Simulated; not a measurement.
Crystal: GdSi2.

```
CELL_PARAMETERS angstrom
4.05931 0.00000 0.00000
-2.02965 3.51546 0.00000
0.00000 0.00000 4.07150
ATOMIC_POSITIONS crystal
Gd 0.00000 0.00000 0.00000
Si 0.33333 0.66667 0.50000
Si 0.66667 0.33333 0.50000
```

The cell comes from a database or a generator and needn't be the stable form of this composition.

| Quantity | Value |
| --- | --- |
| Program | unnamed code |
| Task | single point |
| Functional | PBE |
| Potentials or basis | built-in PAW |
| Cutoff | 420 eV (not typed: the program's choice for these potentials) |
| k mesh | 8 × 8 × 7 |
| Occupations | fermi-dirac, width 0.05 eV |
| Spin | collinear spin, ferromagnetic start |
| Starting moments | [7.0, 0.0, 0.0] μB |

On this cell: pressure 0.6 GPa; largest force under 0.003 eV/Å; net moment 6.65 μB per cell; site moments Gd +6.84; Si -0.05 μB; band gap on the k mesh none (metal or under the smearing width).

The same run follows on a disturbed copy (atoms moved at random, drawn with an rms of 0.05 Å):

```
Gd Si
1.0
     4.05931    0.00000    0.00000
    -2.02965    3.51546    0.00000
     0.00000    0.00000    4.07150
Gd Si
1 2
Direct
  0.98908 0.98816 0.99955
  0.34172 0.66991 0.49588
  0.66329 0.32233 0.49879
```

Question: What does the disturbed cell give?

Answer: The energy (extrapolated to zero smearing) moves by +5.8 meV/atom; pressure 0.8 GPa; largest force 0.570 eV/Å; net moment 6.65 μB per cell; site moments Gd +6.83; Si -0.05 μB; band gap on the k mesh none (metal or under the smearing width).

Forces in eV/Å, atoms in the order of the input:
```
Gd   0.164  0.108 -0.077
Si  -0.226 -0.522  0.041
Si   0.062  0.414  0.036
```

Stress tensor (GPa, compression positive):
```
 0.38 -0.36 -0.02
-0.36  2.48 -0.02
-0.02 -0.02 -0.59
```

Caveats: spin-orbit coupling is left out, which moves the levels of the heavy elements; without U or exact exchange the f levels are misplaced, which can shift volumes.

Of two timed runs behind this (PBE single point; inputs of 3 atoms), the shorter needed 5.3 s of wall time and the longer 40 s, on 2 threads of Arm Neoverse V1. Launch command: `dft run input.yaml --threads 2 --pin off --max-ram 5120MiB --backend cpu --events-out ev --progress --plain --runs-dir out`. The hosts were shared, so the times are rough. The program was a development build.
